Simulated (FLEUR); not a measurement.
# CaNi3 (R-3m) in FLEUR: band structure with LDA (Wigner correlation)

Aim: the band structure of CaNi3 with LDA (Wigner correlation).

All numbers are computed with FLEUR MaX-R8.1 (patched build s14); they aren't measurements. Logs are shortened: lines on timing, memory, paths and dates and some standing lists are left out, and cuts for length are marked.

## Step 1: Starting point

Symmetry: R-3m, No. 166, trigonal system. The conventional cell has a = 4.977 Å, b = 4.977 Å, c = 23.991 Å, α = 90.00°, β = 90.00°, γ = 120.00°. Ni (site symmetry -3m) is surrounded by 6 Ni at 2.50 Å. Ni (site symmetry 3m) has 6 Ni at 2.41 to 2.43 Å as nearest neighbours. Ni (site symmetry m) is surrounded by 7 Ni at 2.41 to 2.50 Å. Ca (site symmetry -3m) has 18 Ni at 2.87 to 3.16 Å as nearest neighbours. Ca (site symmetry 3m) is surrounded by 12 Ni at 2.87 to 3.05 Å and 3 Ca at 3.14 Å.

The cell is a database's computed one.

## Step 2: Band structure, LDA (Wigner correlation), collinear spin, ferromagnetic start

File inp.xml:

```xml
<?xml version="1.0" encoding="UTF-8" standalone="no"?>
<fleurInput fleurInputVersion="0.39">
   <comment>
      CaNi3                                                                                               
   </comment>
   <calculationSetup>
      <cutoffs Kmax="4.08" Gmax="12.6" GmaxXC="12.6" numbands="0"/>
      <scfLoop itmax="60" minDistance="0.00001" maxIterBroyd="15" imix="Anderson" alpha="0.05" precondParam="0.0" spinf="2.0"/>
      <coreElectrons ctail="T" frcor="F" kcrel="0" coretail_lmax="0"/>
      <xcFunctional name="wign" relativisticCorrections="F"/>
      <magnetism jspins="2"/>
      <soc l_soc="F" theta="0.0" phi="0.0" spav="F"/>
      <expertModes spex="0" secvar="F"/>
      <geometryOptimization l_f="F" forcealpha="1.0" forcemix="BFGS" epsdisp="0.00001" epsforce="0.00001"/>
      <ldaU l_linMix="F" mixParam="0.05" spinf="1.0"/>
   </calculationSetup>
   <cell>
      <bzIntegration valenceElectrons="192.0" mode="hist" fermiSmearingEnergy="0.00183747">
         <kPointListSelection listName="default-1"/>
         <!-- k-points included here -->
         <xi:include xmlns:xi="http://www.w3.org/2001/XInclude" href="kpts.xml"> </xi:include>
[... 52 lines left out ...]
      </atomGroup>
      <atomGroup species="Nickel (Ni1.001">
         <relPos label="                   4">-.4198005000 .0826550000 -.4198005000</relPos>
         <relPos label="                   5">-.4198005000 -.4198005000 .0826550000</relPos>
         <relPos label="                   6">.0826550000 -.4198005000 -.4198005000</relPos>
         <relPos label="                   7">.4198005000 -.0826550000 .4198005000</relPos>
         <relPos label="                   8">.4198005000 .4198005000 -.0826550000</relPos>
         <relPos label="                   9">-.0826550000 .4198005000 .4198005000</relPos>
         <force calculate="T" relaxXYZ="TTT"/>
      </atomGroup>
      <atomGroup species="Calcium (Ca)">
         <relPos label="                  10">.0000000000 .0000000000 .0000000000</relPos>
         <force calculate="T" relaxXYZ="TTT"/>
      </atomGroup>
      <atomGroup species="Calcium (Ca)">
         <relPos label="                  11">.1403053300 .1403053300 .1403053300</relPos>
         <relPos label="                  12">-.1403053300 -.1403053300 -.1403053300</relPos>
         <force calculate="T" relaxXYZ="TTT"/>
      </atomGroup>
   </atomGroups>
   <output dos="F" band="F" slice="F">
      <checks vchk="F" cdinf="F"/>
      <bandDOS minEnergy="-.5*Htr" maxEnergy="0.5*Htr" sigma="0.015" storeEVData="T"/>
      <vacuumDOS vacdos="F" integ="F" star="F" nstars="0" locx1="0.0" locy1="0.0" locx2="0.0" locy2="0.0" nstm="0" tworkf="0.0"/>
      <unfoldingBand unfoldBand="F" supercellX="1" supercellY="1" supercellZ="1"/>
      <plotting iplot="0" polar="F">
         <plot TwoD="T" vec1="  1.0  0.0  0.0" vec2="  0.0  1.0  0.0" vec3="  0.0  0.0  1.0" zero="  0.0  0.0  0.0" file="plot"/>
      </plotting>
      <chargeDensitySlicing numkpt="0" minEigenval="0.0" maxEigenval="0.0" nnne="0" pallst="F"/>
      <specialOutput eonly="F"/>
      <magneticCircularDichroism mcd="F" energyLo="-10.0" energyUp="0.0"/>
   </output>
  <!-- We include the file relax.xml here to enable relaxations (see documentation) -->
  <xi:include xmlns:xi="http://www.w3.org/2001/XInclude" href="relax.xml"> <xi:fallback/> </xi:include>
</fleurInput>
```

File crystal.txt:

```
CaNi3
&input cartesian=F /
2.4885700697  1.4367765996  7.9970610000
-2.4885700697  1.4367765996  7.9970610000
0.0000000000  -2.8735531992  7.9970610000
1.8897261246
1.0 1.0 1.0

12
28 0.5000000000  0.5000000000  0.5000000000 : 1.001
28 0.3325333300  0.3325333300  0.3325333300 : 1.001
28 0.6674666700  0.6674666700  0.6674666700 : 1.001
28 0.5801995000  0.0826550000  0.5801995000 : 1.001
28 0.5801995000  0.5801995000  0.0826550000 : 1.001
28 0.0826550000  0.5801995000  0.5801995000 : 1.001
28 0.4198005000  0.9173450000  0.4198005000 : 1.001
28 0.4198005000  0.4198005000  0.9173450000 : 1.001
28 0.9173450000  0.4198005000  0.4198005000 : 1.001
20 0.0000000000  0.0000000000  0.0000000000
20 0.1403053300  0.1403053300  0.1403053300
20 0.8596946700  0.8596946700  0.8596946700

&kpt div1=6 div2=6 div3=6 gamma=T /
```

File inp.xml (bands):

```
<?xml version="1.0" encoding="UTF-8" standalone="no"?>
<fleurInput fleurInputVersion="0.39">
   <comment>
      CaNi3                                                                                               
   </comment>
   <calculationSetup>
      <cutoffs Kmax="4.08" Gmax="12.6" GmaxXC="12.6" numbands="0"/>
      <scfLoop itmax="60" minDistance="0.00001" maxIterBroyd="15" imix="Anderson" alpha="0.05" precondParam="0.0" spinf="2.0"/>
      <coreElectrons ctail="T" frcor="F" kcrel="0" coretail_lmax="0"/>
      <xcFunctional name="wign" relativisticCorrections="F"/>
      <magnetism jspins="2"/>
      <soc l_soc="F" theta="0.0" phi="0.0" spav="F"/>
      <expertModes spex="0" secvar="F"/>
      <geometryOptimization l_f="F" forcealpha="1.0" forcemix="BFGS" epsdisp="0.00001" epsforce="0.00001"/>
      <ldaU l_linMix="F" mixParam="0.05" spinf="1.0"/>
   </calculationSetup>
   <cell>
      <bzIntegration valenceElectrons="192.0" mode="hist" fermiSmearingEnergy="0.00183747">
         <kPointListSelection listName="path-1"/>
         <!-- k-points included here -->
         <xi:include xmlns:xi="http://www.w3.org/2001/XInclude" href="kpts.xml"> </xi:include>
      </bzIntegration>
[... 51 lines left out ...]
      </atomGroup>
      <atomGroup species="Nickel (Ni1.001">
         <relPos label="                   4">-.4198005000 .0826550000 -.4198005000</relPos>
         <relPos label="                   5">-.4198005000 -.4198005000 .0826550000</relPos>
         <relPos label="                   6">.0826550000 -.4198005000 -.4198005000</relPos>
         <relPos label="                   7">.4198005000 -.0826550000 .4198005000</relPos>
         <relPos label="                   8">.4198005000 .4198005000 -.0826550000</relPos>
         <relPos label="                   9">-.0826550000 .4198005000 .4198005000</relPos>
         <force calculate="T" relaxXYZ="TTT"/>
      </atomGroup>
      <atomGroup species="Calcium (Ca)">
         <relPos label="                  10">.0000000000 .0000000000 .0000000000</relPos>
         <force calculate="T" relaxXYZ="TTT"/>
      </atomGroup>
      <atomGroup species="Calcium (Ca)">
         <relPos label="                  11">.1403053300 .1403053300 .1403053300</relPos>
         <relPos label="                  12">-.1403053300 -.1403053300 -.1403053300</relPos>
         <force calculate="T" relaxXYZ="TTT"/>
      </atomGroup>
   </atomGroups>
   <output dos="F" band="T" slice="F">
      <checks vchk="F" cdinf="F"/>
      <bandDOS minEnergy="-.5*Htr" maxEnergy="0.5*Htr" sigma="0.015" storeEVData="T"/>
      <vacuumDOS vacdos="F" integ="F" star="F" nstars="0" locx1="0.0" locy1="0.0" locx2="0.0" locy2="0.0" nstm="0" tworkf="0.0"/>
      <unfoldingBand unfoldBand="F" supercellX="1" supercellY="1" supercellZ="1"/>
      <plotting iplot="0" polar="F">
         <plot TwoD="T" vec1="  1.0  0.0  0.0" vec2="  0.0  1.0  0.0" vec3="  0.0  0.0  1.0" zero="  0.0  0.0  0.0" file="plot"/>
      </plotting>
      <chargeDensitySlicing numkpt="0" minEigenval="0.0" maxEigenval="0.0" nnne="0" pallst="F"/>
      <specialOutput eonly="F"/>
      <magneticCircularDichroism mcd="F" energyLo="-10.0" energyUp="0.0"/>
   </output>
  <!-- We include the file relax.xml here to enable relaxations (see documentation) -->
  <xi:include xmlns:xi="http://www.w3.org/2001/XInclude" href="relax.xml"> <xi:fallback/> </xi:include>
</fleurInput>
```

Potentials or basis: all-electron, FLAPW.

Command:

```
$ inpgen -f crystal.txt -profile fastHighL
$ # inp.xml edited to the form shown
$ fleur
$ fleur   # second run, on inp.xml (bands)
```

Standard output:

```text
Welcome to FLEUR        (www.flapw.de)
      MaX-Release 8.1          (www.max-centre.eu)

 ========== k-point set info ==========
 Selected k-point list: default-1
 k-point list type: mesh
 6 x 6 x 6
 Number of k points: 32

 ------------Calculation Setup---------------------------
 Number of OMP-threads    :            1
 Number of basis functions:         1768
 Approximate size of matrices (H+S) per k-point:         0.047 GB
 --------------------------------------------------------
 WARNING: Wigner correlation ! Only applicable for non-spinpolarized calculations
 WARNING: Wigner correlation ! Only applicable for non-spinpolarized calculations
 WARNING: Wigner correlation ! Only applicable for non-spinpolarized calculations
 WARNING: Wigner correlation ! Only applicable for non-spinpolarized calculations
 WARNING: Wigner correlation ! Only applicable for non-spinpolarized calculations
 WARNING: Wigner correlation ! Only applicable for non-spinpolarized calculations
 Iteration:     1   Distance:      31.02936726 me/bohr^3
 WARNING: Wigner correlation ! Only applicable for non-spinpolarized calculations
 WARNING: Wigner correlation ! Only applicable for non-spinpolarized calculations
 WARNING: Wigner correlation ! Only applicable for non-spinpolarized calculations
 WARNING: Wigner correlation ! Only applicable for non-spinpolarized calculations
 WARNING: Wigner correlation ! Only applicable for non-spinpolarized calculations
 WARNING: Wigner correlation ! Only applicable for non-spinpolarized calculations
 Iteration:     2   Distance:      29.47789889 me/bohr^3
 WARNING: Wigner correlation ! Only applicable for non-spinpolarized calculations
 WARNING: Wigner correlation ! Only applicable for non-spinpolarized calculations
 WARNING: Wigner correlation ! Only applicable for non-spinpolarized calculations
 WARNING: Wigner correlation ! Only applicable for non-spinpolarized calculations
 WARNING: Wigner correlation ! Only applicable for non-spinpolarized calculations
 WARNING: Wigner correlation ! Only applicable for non-spinpolarized calculations
 Iteration:     3   Distance:      26.42253071 me/bohr^3
 WARNING: Wigner correlation ! Only applicable for non-spinpolarized calculations
 WARNING: Wigner correlation ! Only applicable for non-spinpolarized calculations
 WARNING: Wigner correlation ! Only applicable for non-spinpolarized calculations
 WARNING: Wigner correlation ! Only applicable for non-spinpolarized calculations
 WARNING: Wigner correlation ! Only applicable for non-spinpolarized calculations
 WARNING: Wigner correlation ! Only applicable for non-spinpolarized calculations
 Iteration:     4   Distance:      23.53069319 me/bohr^3
 WARNING: Wigner correlation ! Only applicable for non-spinpolarized calculations
 WARNING: Wigner correlation ! Only applicable for non-spinpolarized calculations
 WARNING: Wigner correlation ! Only applicable for non-spinpolarized calculations
 WARNING: Wigner correlation ! Only applicable for non-spinpolarized calculations
 WARNING: Wigner correlation ! Only applicable for non-spinpolarized calculations
 WARNING: Wigner correlation ! Only applicable for non-spinpolarized calculations
 Iteration:     5   Distance:       8.59689171 me/bohr^3
 WARNING: Wigner correlation ! Only applicable for non-spinpolarized calculations
 WARNING: Wigner correlation ! Only applicable for non-spinpolarized calculations
 WARNING: Wigner correlation ! Only applicable for non-spinpolarized calculations
 WARNING: Wigner correlation ! Only applicable for non-spinpolarized calculations
 WARNING: Wigner correlation ! Only applicable for non-spinpolarized calculations
 WARNING: Wigner correlation ! Only applicable for non-spinpolarized calculations
 Iteration:     6   Distance:       9.00609132 me/bohr^3
 WARNING: Wigner correlation ! Only applicable for non-spinpolarized calculations
 WARNING: Wigner correlation ! Only applicable for non-spinpolarized calculations
 WARNING: Wigner correlation ! Only applicable for non-spinpolarized calculations
 WARNING: Wigner correlation ! Only applicable for non-spinpolarized calculations
 WARNING: Wigner correlation ! Only applicable for non-spinpolarized calculations
 WARNING: Wigner correlation ! Only applicable for non-spinpolarized calculations
 Iteration:     7   Distance:       6.16295545 me/bohr^3
 WARNING: Wigner correlation ! Only applicable for non-spinpolarized calculations
 WARNING: Wigner correlation ! Only applicable for non-spinpolarized calculations
 WARNING: Wigner correlation ! Only applicable for non-spinpolarized calculations
 WARNING: Wigner correlation ! Only applicable for non-spinpolarized calculations
 WARNING: Wigner correlation ! Only applicable for non-spinpolarized calculations
 WARNING: Wigner correlation ! Only applicable for non-spinpolarized calculations
 Iteration:     8   Distance:       4.71372901 me/bohr^3
 WARNING: Wigner correlation ! Only applicable for non-spinpolarized calculations
[... 91 lines left out ...]
 WARNING: Wigner correlation ! Only applicable for non-spinpolarized calculations
 WARNING: Wigner correlation ! Only applicable for non-spinpolarized calculations
 WARNING: Wigner correlation ! Only applicable for non-spinpolarized calculations
 WARNING: Wigner correlation ! Only applicable for non-spinpolarized calculations
 WARNING: Wigner correlation ! Only applicable for non-spinpolarized calculations
 Iteration:    22   Distance:       0.00079214 me/bohr^3
 WARNING: Wigner correlation ! Only applicable for non-spinpolarized calculations
 WARNING: Wigner correlation ! Only applicable for non-spinpolarized calculations
 WARNING: Wigner correlation ! Only applicable for non-spinpolarized calculations
 WARNING: Wigner correlation ! Only applicable for non-spinpolarized calculations
 WARNING: Wigner correlation ! Only applicable for non-spinpolarized calculations
 WARNING: Wigner correlation ! Only applicable for non-spinpolarized calculations
 Iteration:    23   Distance:       0.00091642 me/bohr^3
 WARNING: Wigner correlation ! Only applicable for non-spinpolarized calculations
 WARNING: Wigner correlation ! Only applicable for non-spinpolarized calculations
 WARNING: Wigner correlation ! Only applicable for non-spinpolarized calculations
 WARNING: Wigner correlation ! Only applicable for non-spinpolarized calculations
 WARNING: Wigner correlation ! Only applicable for non-spinpolarized calculations
 WARNING: Wigner correlation ! Only applicable for non-spinpolarized calculations
 Iteration:    24   Distance:       0.00013382 me/bohr^3
 WARNING: Wigner correlation ! Only applicable for non-spinpolarized calculations
 WARNING: Wigner correlation ! Only applicable for non-spinpolarized calculations
 WARNING: Wigner correlation ! Only applicable for non-spinpolarized calculations
 WARNING: Wigner correlation ! Only applicable for non-spinpolarized calculations
 WARNING: Wigner correlation ! Only applicable for non-spinpolarized calculations
 WARNING: Wigner correlation ! Only applicable for non-spinpolarized calculations
 Iteration:    25   Distance:       0.00002506 me/bohr^3
 WARNING: Wigner correlation ! Only applicable for non-spinpolarized calculations
 WARNING: Wigner correlation ! Only applicable for non-spinpolarized calculations
 WARNING: Wigner correlation ! Only applicable for non-spinpolarized calculations
 WARNING: Wigner correlation ! Only applicable for non-spinpolarized calculations
 WARNING: Wigner correlation ! Only applicable for non-spinpolarized calculations
 WARNING: Wigner correlation ! Only applicable for non-spinpolarized calculations
 Iteration:    26   Distance:       0.00002382 me/bohr^3
 WARNING: Wigner correlation ! Only applicable for non-spinpolarized calculations
 WARNING: Wigner correlation ! Only applicable for non-spinpolarized calculations
 WARNING: Wigner correlation ! Only applicable for non-spinpolarized calculations
 WARNING: Wigner correlation ! Only applicable for non-spinpolarized calculations
 WARNING: Wigner correlation ! Only applicable for non-spinpolarized calculations
 WARNING: Wigner correlation ! Only applicable for non-spinpolarized calculations
 Iteration:    27   Distance:       0.00000702 me/bohr^3

 ********************************************************************
 Run finished successfully
 Stop message:
   all done
 ********************************************************************
```

Wall time 43 min (1 thread of Intel Xeon at 2.60GHz (Ice Lake), shared host); peak memory 0.41 GiB.

Results:

```
Free energy                                           : -426989.5710 eV
Band gap along the path                               : none (metal or under the smearing width)
Net moment                                            : 0.00 μB per cell
Valence electrons inside the program's atomic spheres : Ni 16.61, 16.62; Ca 8.63, 8.73 (radii Ni 2.11, Ca 2.66 bohr)
```

Levels at the corners of the path, in eV from the Fermi level:
Spin up:
| point | band 94 | band 95 | band 96 | band 97 | band 98 | band 99 |
| --- | --- | --- | --- | --- | --- | --- |
| Γ | -0.03 | 0.19 | 0.20 | 0.86 | 0.86 | 1.09 |
| L | -0.39 | -0.30 | -0.27 | 0.09 | 0.63 | 0.76 |
| B1 | -0.45 | -0.31 | -0.28 | -0.11 | 0.02 | 0.36 |
| B | -0.45 | -0.31 | -0.28 | -0.11 | 0.02 | 0.36 |
| Z | 0.12 | 0.12 | 0.19 | 0.19 | 0.79 | 0.95 |
| Γ | -0.03 | 0.19 | 0.20 | 0.86 | 0.86 | 1.09 |
| X | -0.44 | -0.33 | -0.29 | -0.13 | 0.01 | 0.45 |
| Q | -0.44 | -0.33 | -0.29 | -0.13 | 0.01 | 0.45 |
| F | -0.38 | -0.36 | -0.06 | 0.16 | 0.55 | 0.62 |
| P1 | -0.39 | -0.30 | -0.07 | 0.13 | 0.42 | 0.76 |
| Z | 0.12 | 0.12 | 0.19 | 0.19 | 0.79 | 0.95 |
| L | -0.39 | -0.30 | -0.27 | 0.09 | 0.63 | 0.76 |
| P | -0.39 | -0.30 | -0.07 | 0.13 | 0.42 | 0.76 |
Spin down:
```
point  band 93  band 94  band 95  band 96  band 97  band 98  band 99  band 100
    Γ    -0.03    -0.03     0.19     0.20     0.86     0.86     1.09      1.49
    L    -0.43    -0.39    -0.30    -0.27     0.09     0.63     0.76      1.23
   B1    -0.46    -0.45    -0.31    -0.28    -0.11     0.02     0.36      1.02
    B    -0.46    -0.45    -0.31    -0.28    -0.11     0.02     0.36      1.02
    Z    -0.32     0.12     0.12     0.19     0.19     0.79     0.95      0.95
    Γ    -0.03    -0.03     0.19     0.20     0.86     0.86     1.09      1.49
    X    -0.49    -0.44    -0.33    -0.29    -0.13     0.01     0.45      0.78
    Q    -0.49    -0.44    -0.33    -0.29    -0.13     0.01     0.45      0.78
    F    -0.53    -0.38    -0.36    -0.06     0.16     0.55     0.62      1.15
   P1    -0.51    -0.39    -0.30    -0.07     0.13     0.42     0.76      1.36
    Z    -0.32     0.12     0.12     0.19     0.19     0.79     0.95      0.95
    L    -0.43    -0.39    -0.30    -0.27     0.09     0.63     0.76      1.23
    P    -0.51    -0.39    -0.30    -0.07     0.13     0.42     0.76      1.36
```

Core levels (eV from the Fermi level):
```tsv
atom	levels
1 Ni	1s1/2 -8183.9, 2s1/2 -970.6, 2p1/2 -846.6, 2p3/2 -829.2
2 Ni	1s1/2 -8183.8, 2s1/2 -970.6, 2p1/2 -846.6, 2p3/2 -829.2
3 Ni	1s1/2 -8183.8, 2s1/2 -970.6, 2p1/2 -846.6, 2p3/2 -829.2
4 Ni	1s1/2 -8183.9, 2s1/2 -970.7, 2p1/2 -846.7, 2p3/2 -829.3
5 Ni	1s1/2 -8183.9, 2s1/2 -970.7, 2p1/2 -846.7, 2p3/2 -829.3
6 Ni	1s1/2 -8183.9, 2s1/2 -970.7, 2p1/2 -846.7, 2p3/2 -829.3
```
